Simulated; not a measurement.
## What moves the field gradients of Ta₂O₅?

Cell of run 1: a Materials Project structure (computed, not necessarily an observed phase), taken as it stands.

```
CELL_PARAMETERS angstrom
3.83413 0.00000 0.00000
-0.00073 3.86889 0.00000
-1.91078 -0.85570 21.11611
ATOMIC_POSITIONS crystal
Ta 0.30426 0.90768 0.59757
Ta 0.70715 0.08009 0.40250
Ta 0.95086 0.97535 0.90945
Ta 0.04195 0.00992 0.09049
Ta 0.38304 0.95813 0.77827
Ta 0.60437 0.03077 0.22176
O 0.36226 0.45392 0.78114
O 0.58261 0.53301 0.21905
O 0.79280 0.90584 0.57725
O 0.21677 0.08165 0.42270
O 0.42900 0.97255 0.88371
O 0.54573 0.01381 0.11615
O 0.88890 0.95830 0.80393
O 0.08513 0.02766 0.19601
O 0.35062 0.92779 0.68763
O 0.66141 0.05897 0.31254
O 0.92162 0.47686 0.90794
O 0.01576 0.50953 0.09181
O 0.02146 0.99387 0.99985
O 0.29412 0.40543 0.58215
O 0.71410 0.58288 0.41811
```

Atoms are numbered from 1 in the order listed; like atoms form one site, named after its first atom.

All runs are DFT with the program (plane waves and PAW, scalar-relativistic unless spin–orbit coupling is named, Γ-centred meshes, Fermi–Dirac smearing where given) in this cell.

Run 1: PBE, gradients read without the response of the cores, atoms as given; 420 eV, 5×5×1 k-points, smearing 0.02 eV.
Run 2: r2SCAN, gradients read without the response of the cores, atoms as given; 500 eV, 5×5×1 k-points, smearing 0.02 eV.
Run 3: PBE with spin–orbit coupling, gradients read without the response of the cores, atoms as given; 420 eV, 5×5×1 k-points, smearing 0.02 eV.

```json
{"run": "1", "Ta1 V_zz (η)": "49.0 (0.18)", "Ta3 V_zz (η)": "-37.5 (0.23)", "Ta4 V_zz (η)": "-38.1 (0.25)", "Ta5 V_zz (η)": "-37.8 (0.25)", "Ta6 V_zz (η)": "-38.4 (0.26)"}
{"run": "2", "Ta1 V_zz (η)": "49.3 (0.18)", "Ta3 V_zz (η)": "-37.0 (0.25)", "Ta4 V_zz (η)": "-37.6 (0.26)", "Ta5 V_zz (η)": "-37.3 (0.27)", "Ta6 V_zz (η)": "-37.9 (0.27)"}
{"run": "3", "Ta1 V_zz (η)": "?", "Ta3 V_zz (η)": "?", "Ta4 V_zz (η)": "?", "Ta5 V_zz (η)": "?", "Ta6 V_zz (η)": "?"}
```

V_zz in 10²¹ V/m²; 5 of the 21 sets of like atoms are followed.

(1) Estimate the row of run 3.

Answers

(1) Ta1: 49.3 (0.18); Ta3: -37.8 (0.23); Ta4: -38.4 (0.24); Ta5: -38.1 (0.26); Ta6: -38.7 (0.26). It lies nearest to run 1, from whose tensors on these sites it differs by 0.34 at most (largest principal value of the difference, on Ta1). Taken one at a time, the functional (r2SCAN with its higher cutoff) moves the tensors on these sites by up to 0.55 (largest principal value of the change, on Ta4), spin–orbit coupling by 0.34 (Ta1).

The cell isn't the equilibrium one in run 2 (calculated pressure -6 GPa), and the entry's cell may itself be off.

Timing: 3 timed runs behind this (inputs of 21 atoms) took 29 s to 4.1 min of wall time each, on one thread of Intel Xeon 6975P-C (Granite Rapids). Launch command: `dft run input.yaml --threads 1 --pin off --max-ram 3072MiB --backend cpu --events-out ev --progress --plain --runs-dir out`. The hosts were shared, and the program was a development build.
